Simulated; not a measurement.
# MgCu2 (Fd-3m): reference runs

Aim: a first look at MgCu2 with PBEsol, on the cell as given and on a disturbed one.

Everything below comes from runs of the program. Logs are shortened: lines on timing, memory, paths and dates and some standing lists are left out, and cuts for length are marked.

## 1. The structure

Symmetry: Fd-3m, No. 227, cubic system. Conventional cell: a = 7.021 Å, b = 7.021 Å, c = 7.021 Å, α = 90.00°, β = 90.00°, γ = 90.00°. Cu (site symmetry -3m) has 6 Cu at 2.48 Å as nearest neighbours. Mg (site symmetry -43m) has 12 Cu at 2.91 Å and 4 Mg at 3.04 Å as nearest neighbours.

## 2. Single point, PBEsol

File input.yaml:

```yaml
crystal:
  lattice:
    - [0.0, 3.5105, 3.5105]
    - [3.5105, 0.0, 3.5105]
    - [3.5105, 3.5105, 0.0]
  atoms:
    - { symbol: Cu, position: [0.125, 0.625, 0.125] }
    - { symbol: Cu, position: [0.125, 0.125, 0.625] }
    - { symbol: Cu, position: [0.625, 0.125, 0.125] }
    - { symbol: Cu, position: [0.125, 0.125, 0.125] }
    - { symbol: Mg, position: [0.75, 0.75, 0.75] }
    - { symbol: Mg, position: [0.5, 0.5, 0.5] }
hamiltonian:
  xc: pbesol
  pseudopotentials: { kind: paw }
kpoints:
  mp_grid: { grid: [7, 7, 7] }
scf:
  occupations: { method: fermi_dirac, width: 0.05 }
output:
  forces: true
  stress: true
  eigenvalues: true
```

Potentials or basis: built-in PAW.

On the command line:

```
dft run input.yaml --threads 2 --pin off --max-ram 5632MiB --backend cpu --events-out ev --progress --plain --runs-dir out
```

The log of the run:

```text
Warning: RAYON_NUM_THREADS=2 ignored (pool sized by the plan → 2); use --threads N
Engine: dft, x86_64-unknown-linux-gnu
Pseudopotentials: kind: paw
Pseudopotential: Cu, paw, valence charge 19, recommended cutoff 420 eV (normal), Cu.paw
Pseudopotential: Mg, paw, valence charge 10, recommended cutoff 420 eV (normal), Mg.paw
Functional definition: PBEsol
  exchange = pbesol_x
  correlation = pbesol_c
Crystal: 6 atoms, lattice volume = 86.524 Å³
Basis set: ecut = 420 eV, 1687 PW (Γ), exchange–correlation on 72×72×72 points (8 copies of the dense FFT grid, shifted against one another)
Bands: 58, of which v1, the nominal top of the filled ones, is band 48 counted from 1 (47 counted from 0)
Symmetry: 48 space group operations
Space group: Fd-3m (ITA 227), of the structure as read, at distance tolerance 4.4e-5 Å
k-points: 20 of 343
Non-local potential: Cu, projectors of the file, l = 0: 3, l = 1: 2, l = 2: 3, l = 3: 1
Non-local potential: Mg, projectors of the file, l = 0: 3, l = 1: 2, l = 2: 1
PAW form: soft (Blöchl's): semilocal exchange-correlation on the pseudo side does not see the compensation charge
PAW frozen core: Cu, regenerated for the run's functional, and the local potential with it (the file was generated under x = pbe(κ = 0.804, μ = 0.2195149727645171), c = pbe(β = 0.06672455060314922))
PAW frozen core: Mg, regenerated for the run's functional, and the local potential with it (the file was generated under x = pbe(κ = 0.804, μ = 0.2195149727645171), c = pbe(β = 0.06672455060314922))
PAW one-centre angular grid: Cu, 590 points (default); XC on 64 Gauss nodes
PAW one-centre angular grid: Mg, 110 points (default); XC on 64 Gauss nodes
Initial density: superposition of atomic densities (neutral atoms: chi_scale 0, normalization atom), corrected by the library's trained network
Initial wavefunctions: pseudopotential atomic-orbital guess
Functional: x = pbesol(κ = 0.804, μ = 0.12345679012345678), c = pbesol(β = 0.046)
SCF iter   1: F=—  HF=-30179.966702 eV  |F-HF|=—  |Δ(HF+E_count)|=         —  Δρ=1.21e-2  dr2=6.20e-2  ethr=1.77e-3  ⟨swp⟩=6.0  Hψ=3995  notcnv=0  defer=1
preconditioner: auto → Kerker (q_TF=auto, 2.776 Å⁻¹)  [metal: Δε(μ)=0.045 eV  Ē_g=8.360 eV  σ=0.050 eV  W_gap=0.22  n_scr=26 (ndim 8)  ℏωp=27.7 eV  f_vac=0.000  D(μ)=3.48/eV (n_scr^D=26)]
SCF iter   2: F=—  HF=-30179.951821 eV  |F-HF|=—  |Δ(HF+E_count)|=   1.49e-2  Δρ=1.27e-3  dr2=2.66e-3  ethr=6.46e-5  ⟨swp⟩=2.0  Hψ=1932  notcnv=0  defer=59
SCF iter   3: F=—  HF=-30179.951096 eV  |F-HF|=—  |Δ(HF+E_count)|=   7.25e-4  Δρ=1.18e-3  dr2=1.53e-3  ethr=2.77e-6  ⟨swp⟩=3.0  Hψ=1768  notcnv=0  defer=59
SCF iter   4: F=—  HF=-30179.950658 eV  |F-HF|=—  |Δ(HF+E_count)|=   4.38e-4  Δρ=4.01e-4  dr2=3.92e-4  ethr=1.59e-6  ⟨swp⟩=1.9  Hψ=1236  notcnv=0  defer=59
SCF iter   5: F=—  HF=-30179.950535 eV  |F-HF|=—  |Δ(HF+E_count)|=   1.23e-4  Δρ=2.08e-4  dr2=8.52e-5  ethr=4.09e-7  ⟨swp⟩=2.1  Hψ=1698  notcnv=0  defer=59
SCF iter   6: F=—  HF=-30179.950515 eV  |F-HF|=—  |Δ(HF+E_count)|=   2.06e-5  Δρ=3.13e-5  dr2=1.93e-6  ethr=8.88e-8  ⟨swp⟩=2.0  Hψ=1558  notcnv=0  defer=59
SCF iter   7: F=—  HF=-30179.950514 eV  |F-HF|=—  |Δ(HF+E_count)|=   4.82e-7  Δρ=1.49e-5  dr2=2.32e-7  ethr=2.01e-9  ⟨swp⟩=3.0  Hψ=2211  notcnv=0  defer=59
SCF iter   8: F=-30179.950514 eV  HF=-30179.950514 eV  |F-HF|=8.55e-9  |Δ(HF+E_count)|=   5.91e-8  Δρ=3.64e-6  dr2=1.37e-8  ethr=1.04e-10  ⟨swp⟩=8.1  Hψ=4739  notcnv=0
SCF 1 converged in 8 iterations: F = -30179.950514 eV  dr2 = 1.37e-8
SCF converged after 8 iterations
Free energy (F): -30179.950514 eV
Harris-Foulkes:  -30179.950514 eV  (|F-HF|=8.55e-9)
Internal energy: -30179.922773 eV  (E = F + TS)
E sigma→0 (E₀):  -30179.936644 eV
Entropy (-TS):   -0.027741 eV (-4.623 meV/atom)
Fermi energy:    12.060925 eV
--- Per-component energies (eV) ---
  E_band       = -2370.408381
  E_kinetic    = 1352.546040
  E_local      = -22359.069419  (includes V_loc(G=0)·N_el)
  E_nonlocal   = 1752.345424
  E_hartree    = 9631.864219
  E_xc         = -413.936190
  E_vxc        = -536.563457  (∫ρ·V_xc dr)
  E_paw        = -7063.357238  (= ΣΔE_a)
  E_vpaw       = -1843.401793  (= ΣTr[D̂ρ^β])
  E_aug_tail   = 0.001124  (compensation charges beyond the density's cutoff)
  E_ewald      = -13081.259267
  E_core_change = 0.942533  (= ΣΔE_core)
  E_smearing   = -0.027741  (= −TS)
  E_closure    = -0.000000  (closes the sum)
  Σ components = -30179.950514   (vs F -30179.950514, Δ=0.00e0)
--- Forces (eV/Å), atoms counted from 1 ---
  atom   1  Cu     0.00000000    -0.00000000    -0.00000000
  atom   2  Cu     0.00000000    -0.00000000    -0.00000000
  atom   3  Cu     0.00000000    -0.00000000    -0.00000000
  atom   4  Cu     0.00000000    -0.00000000     0.00000000
  atom   5  Mg     0.00000000     0.00000000     0.00000000
  atom   6  Mg     0.00000000     0.00000000     0.00000000
  max |Σ_I F_I| component: 3.47e-18 eV/Å
--- Stress (GPa, compression-positive) ---
       -3.400178       0.000000      -0.000000
       -0.000000      -3.400178       0.000000
       -0.000000      -0.000000      -3.400178
  P = ⅓ Tr σ = -3.4002 GPa (-34.002 kbar)
--- Band table (eV; the first three rows and the last of 20) ---
  k-point 0: bands = ["-100.2768", "-100.2630", "-100.2630", "-100.2630", "-63.1459", "-63.1419", "-57.8525", "-57.8209", "-57.8209", "-57.8209", "-57.8112", "-57.8112", "-57.7684", "-57.7684", "-57.7684", "-57.7273", "-57.7273", "-57.7273", "-30.0957", "-30.0957", "-30.0957", "-30.0798", "-30.0798", "-30.0798", "3.4746", "7.1713", "7.8832", "7.8832", "7.8832", "8.2207", "8.2207", "8.2207", "8.4786", "8.4786", "9.7620", "9.7620", "9.7620", "9.8532", "9.8532", "9.8844", "9.8844", "9.8844", "10.5987", "10.5987", "10.5987", "11.9603", "12.1678", "12.1678", "12.1678", "14.9411", "14.9411", "14.9880", "14.9880", "14.9880", "16.0592", "18.1652", "18.2196", "18.2196"]
  k-point 1: bands = ["-100.2763", "-100.2635", "-100.2630", "-100.2630", "-63.1458", "-63.1421", "-57.8486", "-57.8196", "-57.8194", "-57.8194", "-57.8102", "-57.8102", "-57.7703", "-57.7703", "-57.7684", "-57.7327", "-57.7281", "-57.7281", "-30.0960", "-30.0960", "-30.0955", "-30.0801", "-30.0795", "-30.0795", "3.6645", "7.2246", "7.8801", "7.9302", "7.9302", "8.1484", "8.2872", "8.2872", "8.5072", "8.5072", "9.6912", "9.6912", "9.7120", "9.7580", "9.7991", "9.7991", "9.8682", "9.8682", "10.3844", "10.3844", "10.5986", "10.9592", "12.0358", "12.3294", "12.3294", "14.4354", "14.4354", "15.3945", "15.3945", "15.5914", "16.8080", "17.6159", "19.0399", "19.0400"]
  k-point 2: bands = ["-100.2750", "-100.2648", "-100.2629", "-100.2629", "-63.1454", "-63.1425", "-57.8404", "-57.8169", "-57.8169", "-57.8134", "-57.8054", "-57.8054", "-57.7760", "-57.7760", "-57.7684", "-57.7471", "-57.7296", "-57.7296", "-30.0966", "-30.0966", "-30.0951", "-30.0806", "-30.0789", "-30.0789", "4.2194", "7.2206", "7.8034", "7.9944", "8.0470", "8.0470", "8.4512", "8.4512", "8.6286", "8.6286", "9.2945", "9.4145", "9.4145", "9.5831", "9.6682", "9.6682", "9.7491", "9.8489", "9.8489", "10.0558", "10.0558", "10.5986", "12.0331", "12.4919", "12.4919", "13.8896", "13.8896", "15.4737", "16.2758", "16.2758", "17.6132", "19.8914", "20.8775", "20.8775"]
  k-point 19: bands = ["-100.2709", "-100.2690", "-100.2629", "-100.2629", "-63.1442", "-63.1437", "-57.8196", "-57.8093", "-57.8084", "-57.8080", "-57.7967", "-57.7958", "-57.7859", "-57.7813", "-57.7765", "-57.7711", "-57.7379", "-57.7349", "-30.0988", "-30.0983", "-30.0894", "-30.0863", "-30.0773", "-30.0769", "6.2770", "6.8227", "7.1700", "7.7183", "8.3535", "8.4591", "8.5156", "8.5158", "8.6488", "8.6562", "8.8759", "8.8993", "9.0142", "9.1307", "9.2975", "9.4328", "9.5865", "9.6022", "9.6942", "9.7648", "9.9864", "10.1333", "10.3782", "10.7913", "13.1844", "14.5792", "15.6596", "15.7222", "18.5803", "18.8947", "20.0399", "20.1364", "21.4923", "21.6054"]
```

It took 2.5 s on 2 threads of Intel Xeon Platinum 8375C at 2.90GHz (Ice Lake), shared host; peak memory 0.47 GiB.

Results:

```yaml
Free_energy: -30179.9505 eV
Pressure: -3.4 GPa
Band_gap_on_the_k_mesh: none (metal or under the smearing width)
```

Caveat: the PAW data sets come from PBE, with cores solved anew for the run's functional, which leaves a small shift of forces and pressure.

## 3. Single point, PBEsol (atoms moved at random, drawn with an rms of 0.05 Å)

File input.yaml:

```yaml
crystal:
  lattice:
    - [0.0, 3.5105, 3.5105]
    - [3.5105, 0.0, 3.5105]
    - [3.5105, 3.5105, 0.0]
  atoms:
    - { symbol: Cu, position: [0.133434, 0.626626, 0.115188] }
    - { symbol: Cu, position: [0.136716, 0.113166, 0.629298] }
    - { symbol: Cu, position: [0.629027, 0.119748, 0.127659] }
    - { symbol: Cu, position: [0.11554, 0.132716, 0.118197] }
    - { symbol: Mg, position: [0.757274, 0.739714, 0.757778] }
    - { symbol: Mg, position: [0.485903, 0.512787, 0.499011] }
hamiltonian:
  xc: pbesol
  pseudopotentials: { kind: paw }
kpoints:
  mp_grid: { grid: [7, 7, 7] }
scf:
  occupations: { method: fermi_dirac, width: 0.05 }
output:
  forces: true
  stress: true
  eigenvalues: true
  write_density: true
  write_potential: true
  elf: true
  volumetric_format: npy
```

Potentials or basis: built-in PAW.

On the command line:

```
dft run input.yaml --threads 2 --pin off --max-ram 5632MiB --backend cpu --events-out ev --progress --plain --runs-dir out
```

The log of the run:

```text
Warning: RAYON_NUM_THREADS=2 ignored (pool sized by the plan → 2); use --threads N
[... 7 set-up lines as earlier in the session ...]
Crystal: 6 atoms, lattice volume = 86.524 Å³
Basis set: ecut = 420 eV, 1687 PW (Γ), exchange–correlation on 72×72×72 points (8 copies of the dense FFT grid, shifted against one another)
Bands: 58, of which v1, the nominal top of the filled ones, is band 48 counted from 1 (47 counted from 0)
Symmetry: 1 space group operations
Space group: P1 (ITA 1), of the structure as read, at distance tolerance 4.4e-5 Å
k-points: 172 of 343 (time reversal used)
[... 10 set-up lines as earlier in the session ...]
SCF iter   1: F=—  HF=-30179.913938 eV  |F-HF|=—  |Δ(HF+E_count)|=         —  Δρ=1.21e-2  dr2=6.25e-2  ethr=1.77e-3  ⟨swp⟩=6.0  Hψ=34746  notcnv=0  defer=14
preconditioner: auto → Kerker (q_TF=auto, 2.776 Å⁻¹)  [metal: Δε(μ)=0.008 eV  Ē_g=8.370 eV  σ=0.050 eV  W_gap=0.04  n_scr=26 (ndim 8)  ℏωp=27.7 eV  f_vac=0.000  D(μ)=3.44/eV (n_scr^D=26)]
SCF iter   2: F=—  HF=-30179.898965 eV  |F-HF|=—  |Δ(HF+E_count)|=   1.50e-2  Δρ=1.26e-3  dr2=2.58e-3  ethr=6.51e-5  ⟨swp⟩=2.0  Hψ=16522  notcnv=0  defer=539
SCF iter   3: F=—  HF=-30179.898245 eV  |F-HF|=—  |Δ(HF+E_count)|=   7.19e-4  Δρ=1.19e-3  dr2=1.50e-3  ethr=2.69e-6  ⟨swp⟩=2.9  Hψ=14614  notcnv=0  defer=539
SCF iter   4: F=—  HF=-30179.897815 eV  |F-HF|=—  |Δ(HF+E_count)|=   4.31e-4  Δρ=4.06e-4  dr2=3.91e-4  ethr=1.56e-6  ⟨swp⟩=1.7  Hψ=10112  notcnv=0  defer=539
SCF iter   5: F=—  HF=-30179.897694 eV  |F-HF|=—  |Δ(HF+E_count)|=   1.20e-4  Δρ=2.06e-4  dr2=8.60e-5  ethr=4.07e-7  ⟨swp⟩=2.0  Hψ=14619  notcnv=0  defer=539
SCF iter   6: F=—  HF=-30179.897672 eV  |F-HF|=—  |Δ(HF+E_count)|=   2.20e-5  Δρ=3.62e-5  dr2=2.20e-6  ethr=8.96e-8  ⟨swp⟩=2.0  Hψ=13418  notcnv=0  defer=539
SCF iter   7: F=—  HF=-30179.897672 eV  |F-HF|=—  |Δ(HF+E_count)|=   5.02e-7  Δρ=3.00e-5  dr2=5.86e-7  ethr=2.30e-9  ⟨swp⟩=2.0  Hψ=15826  notcnv=0  defer=539
SCF iter   8: F=—  HF=-30179.897672 eV  |F-HF|=—  |Δ(HF+E_count)|=   8.31e-8  Δρ=2.20e-5  dr2=2.80e-7  ethr=6.10e-10  ⟨swp⟩=2.0  Hψ=17700  notcnv=0  defer=539
SCF iter   9: F=-30179.897672 eV  HF=-30179.897672 eV  |F-HF|=4.00e-8  |Δ(HF+E_count)|=   5.66e-8  Δρ=7.09e-6  dr2=3.11e-8  ethr=1.04e-10  ⟨swp⟩=10.4  Hψ=68955  notcnv=0
SCF 1 converged in 9 iterations: F = -30179.897672 eV  dr2 = 3.11e-8
SCF converged after 9 iterations
Free energy (F): -30179.897672 eV
Harris-Foulkes:  -30179.897672 eV  (|F-HF|=4.00e-8)
Internal energy: -30179.870343 eV  (E = F + TS)
E sigma→0 (E₀):  -30179.884007 eV
Entropy (-TS):   -0.027329 eV (-4.555 meV/atom)
Fermi energy:    12.062098 eV
--- Per-component energies (eV) ---
  E_band       = -2370.757995
  E_kinetic    = 1352.713277
  E_local      = -22376.880339  (includes V_loc(G=0)·N_el)
  E_nonlocal   = 1752.431747
  E_hartree    = 9640.514481
  E_xc         = -413.995991
  E_vxc        = -536.643535  (∫ρ·V_xc dr)
  E_paw        = -7063.370331  (= ΣΔE_a)
  E_vpaw       = -1843.413190  (= ΣTr[D̂ρ^β])
  E_aug_tail   = 0.001085  (compensation charges beyond the density's cutoff)
  E_ewald      = -13072.226804
  E_core_change = 0.942533  (= ΣΔE_core)
  E_smearing   = -0.027329  (= −TS)
  E_closure    = 0.000000  (closes the sum)
  Σ components = -30179.897672   (vs F -30179.897672, Δ=0.00e0)
--- Forces (eV/Å), atoms counted from 1 ---
  atom   1  Cu    -0.00000094     0.24101700    -0.32829078
  atom   2  Cu    -0.08219340    -0.48492387     0.18620943
  atom   3  Cu     0.03870124    -0.22313036    -0.12428266
  atom   4  Cu     0.18773860     0.46946361     0.19001253
  atom   5  Mg     0.05361773    -0.24989270     0.04356285
  atom   6  Mg    -0.19786277     0.24745747     0.03279515
  max |Σ_I F_I| component: 8.85e-6 eV/Å
--- Stress (GPa, compression-positive) ---
       -3.106755       0.016042      -0.310624
        0.016042      -3.071069       0.087960
       -0.310624       0.087960      -3.030661
  P = ⅓ Tr σ = -3.0695 GPa (-30.695 kbar)
--- Band table (eV; the first three rows and the last of 172) ---
  k-point 0: bands = ["-100.2881", "-100.2745", "-100.2660", "-100.2544", "-63.1456", "-63.1379", "-57.8598", "-57.8361", "-57.8319", "-57.8261", "-57.8140", "-57.8063", "-57.7830", "-57.7706", "-57.7588", "-57.7368", "-57.7305", "-57.7252", "-30.1011", "-30.0947", "-30.0882", "-30.0775", "-30.0769", "-30.0758", "3.4721", "7.1630", "7.8626", "7.8781", "7.8903", "8.1880", "8.2167", "8.2429", "8.4664", "8.4785", "9.7449", "9.7527", "9.7662", "9.8404", "9.8475", "9.8644", "9.8793", "9.8923", "10.5769", "10.5937", "10.5959", "11.9648", "12.1022", "12.1718", "12.2422", "14.8939", "14.9026", "14.9541", "15.0127", "15.0932", "16.0536", "18.1251", "18.2022", "18.2110"]
  k-point 1: bands = ["-100.2879", "-100.2744", "-100.2662", "-100.2545", "-63.1455", "-63.1380", "-57.8559", "-57.8354", "-57.8300", "-57.8253", "-57.8135", "-57.8043", "-57.7841", "-57.7713", "-57.7606", "-57.7380", "-57.7348", "-57.7261", "-30.1011", "-30.0948", "-30.0885", "-30.0780", "-30.0766", "-30.0753", "3.6616", "7.2166", "7.8775", "7.9096", "7.9322", "8.1324", "8.2683", "8.3057", "8.4935", "8.5096", "9.6675", "9.6893", "9.7130", "9.7492", "9.7847", "9.8024", "9.8495", "9.8722", "10.3691", "10.3969", "10.5839", "10.9645", "12.0565", "12.2834", "12.3528", "14.4207", "14.4781", "15.3426", "15.4416", "15.5737", "16.7985", "17.6235", "19.0190", "19.0522"]
  k-point 2: bands = ["-100.2874", "-100.2741", "-100.2668", "-100.2547", "-63.1453", "-63.1382", "-57.8474", "-57.8333", "-57.8248", "-57.8225", "-57.8116", "-57.7983", "-57.7878", "-57.7729", "-57.7657", "-57.7492", "-57.7383", "-57.7277", "-30.1011", "-30.0948", "-30.0892", "-30.0788", "-30.0759", "-30.0746", "4.2151", "7.2191", "7.7821", "7.9906", "8.0269", "8.0475", "8.4307", "8.4595", "8.6088", "8.6382", "9.2879", "9.3883", "9.4158", "9.5875", "9.6522", "9.6871", "9.7477", "9.8299", "9.8504", "10.0522", "10.0685", "10.5868", "12.0476", "12.4624", "12.4905", "13.8658", "13.9412", "15.4480", "16.2403", "16.3165", "17.6038", "19.8878", "20.8505", "20.8963"]
  k-point 171: bands = ["-100.2871", "-100.2742", "-100.2661", "-100.2556", "-63.1451", "-63.1385", "-57.8406", "-57.8337", "-57.8255", "-57.8096", "-57.8008", "-57.7904", "-57.7844", "-57.7812", "-57.7740", "-57.7622", "-57.7417", "-57.7355", "-30.1006", "-30.0952", "-30.0898", "-30.0803", "-30.0752", "-30.0734", "5.4105", "6.3820", "7.7262", "8.0450", "8.1882", "8.2075", "8.5857", "8.7179", "8.7553", "8.7944", "8.9030", "8.9337", "8.9965", "9.1972", "9.3144", "9.3581", "9.6998", "9.7514", "9.8104", "9.9028", "9.9166", "10.4431", "11.0802", "12.1118", "12.2155", "14.2856", "14.8026", "16.0683", "17.0382", "17.3440", "18.6763", "20.7003", "20.7861", "21.5542"]
```

Run time: 42 s. Hardware: 2 threads of Intel Xeon Platinum 8375C at 2.90GHz (Ice Lake), shared host; peak memory 0.85 GiB.

Results:

- Free energy: -30179.8977 eV
- Pressure: -3.1 GPa
- Largest force: 0.540 eV/Å
- Band gap on the k mesh: none (metal or under the smearing width)

Forces on the atoms (eV/Å):
```
Cu   0.000  0.241 -0.328
Cu  -0.082 -0.485  0.186
Cu   0.039 -0.223 -0.124
Cu   0.188  0.469  0.190
Mg   0.054 -0.250  0.044
Mg  -0.198  0.247  0.033
```

Stress tensor (GPa, compression positive):
```
-3.11  0.02 -0.31
 0.02 -3.07  0.09
-0.31  0.09 -3.03
```

Caveat: the PAW data sets come from PBE, with cores solved anew for the run's functional, which leaves a small shift of forces and pressure.
